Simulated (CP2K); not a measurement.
# CHF3 (trifluoromethane) at AM1

Aim: the vertical electron affinity of CHF3 (trifluoromethane) at AM1, from 2 runs. 

Program for the calculation: CP2K 2026.2.

1 further run of the same task is left out (it didn't finish).

**Experimental background.**

NIST CCCBDB quotes, for the gas: dipole moment 1.65 D.

The results are compared with them further down.

## 1. The molecule

CHF3 has 5 atoms, charge 0, and is taken as a singlet. As SMILES, `FC(F)F`. Geometry: relaxed at PBE0-D4/def2-TZVP.

Bond lengths: F1–C2 1.331 Å, C2–F3 1.331 Å, C2–F4 1.331 Å, C2–H5 1.093 Å. Angles: F1–C2–F3 108.5°, F1–C2–F4 108.5°, F3–C2–F4 108.5°, F1–C2–H5 110.4°, F3–C2–H5 110.4°, F4–C2–H5 110.4°.

## 2. A single-point energy at AM1

Contents of job.inp:

```
&GLOBAL
  PROJECT job
  RUN_TYPE ENERGY
  PRINT_LEVEL MEDIUM
&END GLOBAL

&FORCE_EVAL
  METHOD Quickstep
  &DFT
    CHARGE 0
    MULTIPLICITY 1
    &QS
      METHOD AM1
      EPS_DEFAULT 1.0E-10
      &SE
        &COULOMB
          CUTOFF [angstrom] 50
          RC_RANGE [angstrom] 0
        &END COULOMB
        &EXCHANGE
          CUTOFF [angstrom] 50
          RC_RANGE [angstrom] 0
        &END EXCHANGE
      &END SE
    &END QS
    &POISSON
      PERIODIC NONE
      POISSON_SOLVER ANALYTIC
    &END POISSON
    &SCF
      SCF_GUESS ATOMIC
      EPS_SCF 1.0E-07
      MAX_SCF 80
      ADDED_MOS 8
      &DIAGONALIZATION
        ALGORITHM STANDARD
      &END DIAGONALIZATION
      &MIXING
        METHOD DIRECT_P_MIXING
        ALPHA 0.4
      &END MIXING
    &END SCF
    &PRINT
      &MOMENTS
        PERIODIC F
        REFERENCE COM
        MAX_MOMENT 1
      &END MOMENTS
      &MO ON
        ENERGIES T
        OCCUPATION_NUMBERS T
        NDIGITS 6
        &EACH
          QS_SCF 0
        &END EACH
        ADD_LAST NUMERIC
      &END MO
      &HIRSHFELD OFF
      &END HIRSHFELD
    &END PRINT
  &END DFT
  &SUBSYS
    &CELL
      ABC [angstrom] 9.8 9.9 10.1
      PERIODIC NONE
    &END CELL
    &COORD
      F     -0.668650    -0.329700     1.079190
      C      0.019500     0.056360     0.006820
      F      1.047350    -0.773770    -0.157470
      F     -0.772570    -0.035090    -1.059420
      H      0.374370     1.082210     0.130870
    &END COORD
    &TOPOLOGY
      &CENTER_COORDINATES
      &END CENTER_COORDINATES
    &END TOPOLOGY
  &END SUBSYS
&END FORCE_EVAL
```

Run with:

```sh
$ OMP_NUM_THREADS=1 cp2k.psmp -i job.inp > job.out 2>&1
```

Log:

```text
CP2K| version string:                                       CP2K version 2026.2
[...]
 GLOBAL| Method name                                                        CP2K
[...]
 GLOBAL| Run type                                                         ENERGY
[...]
 *** WARNING in qs_environment.F:2210 :: More added MOs requested than     ***
 *** available. The full set of unoccupied MOs will be used. Use           ***
 *** 'ADDED_MOS -1' to always use all available MOs and to get rid of this ***
[...]
                             - Atoms:                                          5
[...]
                             - Spherical basis functions:                     17
[...]
 Number of electrons:                                                         26
[...]
     1 P_Mix/Diag. 0.40E+00    0.0     0.71956303       -54.4405341060 -5.44E+01
[...]
    17 DIIS/Diag.  0.69E-07    0.0     0.00000010       -58.7426854905 -4.33E-13
  *** SCF run converged in    17 steps ***
  Core-core repulsion energy [eV]:                           1840.83696990484418
  Core Hamiltonian energy [eV]:                             -2675.17095824862326
  Two-electron integral energy [eV]:                        -1528.27155060676500
  Electronic energy [eV]:                                   -3439.30673355200543
  Total energy [eV]:                                        -1598.46976364716147
  Atomic reference energy [eV]:                              1591.21126115895458
  Heat of formation [kcal/mol]:                              -167.38505707913683
[...]
 SE_DIPOLE| Moment [Debye]         -0.54418485      -1.57302840      -0.19027751
 SE_DIPOLE| Derivative [a.u.]       0.00000000       0.00000000       0.00000000
 ENERGY| Total FORCE_EVAL ( QS ) energy [hartree]            -58.742685490507569
[...]
```

It took 0.2 s on 1 thread of Arm Neoverse V2, shared host.

## 3. The doublet anion at the same level

Contents of job.inp:

```
&GLOBAL
 PROJECT_NAME job
 RUN_TYPE ENERGY
 PRINT_LEVEL MEDIUM
&END GLOBAL
&FORCE_EVAL
 METHOD QUICKSTEP
 &DFT
  CHARGE -1
  MULTIPLICITY 2
  UKS T
  # Quickstep
  &QS
   METHOD AM1
   EPS_DEFAULT 1.0E-10
   &SE
    &COULOMB
     CUTOFF [angstrom] 50
     RC_RANGE [angstrom] 0
    &END COULOMB
    &EXCHANGE
     CUTOFF [angstrom] 50
     RC_RANGE [angstrom] 0
    &END EXCHANGE
   &END SE
  &END QS
  &POISSON
   PERIODIC NONE
   POISSON_SOLVER ANALYTIC
  &END POISSON
  # SCF settings
  &SCF
   SCF_GUESS ATOMIC
   EPS_SCF 1.0E-07
   MAX_SCF 80
   ADDED_MOS 8
   &DIAGONALIZATION
    ALGORITHM STANDARD
   &END DIAGONALIZATION
   &MIXING
    METHOD DIRECT_P_MIXING
    ALPHA 0.4
   &END MIXING
  &END SCF
  &PRINT
   &MOMENTS
    PERIODIC F
    REFERENCE COM
    MAX_MOMENT 1
   &END MOMENTS
   &MO ON
    ENERGIES T
    OCCUPATION_NUMBERS T
    NDIGITS 6
    &EACH
     QS_SCF 0
    &END EACH
    ADD_LAST NUMERIC
   &END MO
   &HIRSHFELD OFF
   &END HIRSHFELD
  &END PRINT
 &END DFT
 &SUBSYS
  # box in angstrom
  &CELL
   ABC 9.8 9.9 10.1
   PERIODIC NONE
  &END CELL
  &COORD
   F     -0.668650    -0.329700     1.079190
   C      0.019500     0.056360     0.006820
   F      1.047350    -0.773770    -0.157470
   F     -0.772570    -0.035090    -1.059420
   H      0.374370     1.082210     0.130870
  &END COORD
  &TOPOLOGY
   &CENTER_COORDINATES
   &END CENTER_COORDINATES
  &END TOPOLOGY
 &END SUBSYS
&END FORCE_EVAL
```

Run with:

```sh
$ OMP_NUM_THREADS=1 cp2k.psmp job.inp > job.out
```

Log:

```text
CP2K| version string:                                       CP2K version 2026.2
[...]
 GLOBAL| Method name                                                        CP2K
[...]
 GLOBAL| Run type                                                         ENERGY
[...]
 *** WARNING in qs_environment.F:2191 :: More ADDED_MOs requested for beta ***
 *** spin than available.                                                  ***
 *** WARNING in qs_environment.F:2210 :: More added MOs requested than     ***
 *** available. The full set of unoccupied MOs will be used. Use           ***
 *** 'ADDED_MOS -1' to always use all available MOs and to get rid of this ***
[...]
                             - Atoms:                                          5
[...]
                             - Spherical basis functions:                     17
[...]
 Number of electrons:                                                         14
[...]
     1 P_Mix/Diag. 0.40E+00    0.0     0.45891319       -54.9396188543 -5.49E+01
[...]
    29 DIIS/Diag.  0.60E-07    0.0     0.00000006       -58.6751469273 -6.39E-14
  *** SCF run converged in    29 steps ***
  Core-core repulsion energy [eV]:                           1840.83696990484418
  Core Hamiltonian energy [eV]:                             -2721.32797040281866
  Two-electron integral energy [eV]:                        -1432.28189076217200
  Electronic energy [eV]:                                   -3437.46891578390478
  Total energy [eV]:                                        -1596.63194587906059
  Atomic reference energy [eV]:                              1591.21126115895458
  Heat of formation [kcal/mol]:                              -125.00396917369028
[...]
 SE_DIPOLE| Moment [Debye]          0.76142362       2.20102232       0.26615183
 SE_DIPOLE| Derivative [a.u.]       0.00000000       0.00000000       0.00000000
 ENERGY| Total FORCE_EVAL ( QS ) energy [hartree]            -58.675146927316931
[...]
```

It took 0.24 s on 1 thread of Arm Neoverse V2, shared host.

## 4. Results

Level: AM1.

| quantity | value |
| --- | --- |
| singlet CHF3: total energy | -58.74269 Eh |
| singlet CHF3: dipole moment | 1.68 D |
| singlet CHF3: HOMO energy | -13.08 eV |
| singlet CHF3: LUMO energy | 2.05 eV |
| singlet CHF3: HOMO–LUMO gap | 15.12 eV |
| singlet CHF3: heat of formation | -167.4 kcal/mol |
| doublet anion: total energy | -58.67515 Eh |
| doublet anion: HOMO energy (highest over α and β) | 1.63 eV |
| doublet anion: LUMO energy (lowest over α and β) | 10.85 eV |
| doublet anion: heat of formation | -125.0 kcal/mol |
| vertical electron affinity (to the doublet anion) | -1.838 eV |

**Reading.** The anion lies 1.84 eV (177 kJ/mol) above the neutral: the electron isn't bound at this level. The measured dipole moment is 1.65 D (NIST CCCBDB); the computed value is 0.03 D (1.5 %) too high. The HOMO (doublet anion) lies at positive energy, 1.63 eV: the electron is unbound at this level or held by a compact basis; values depend on the basis.
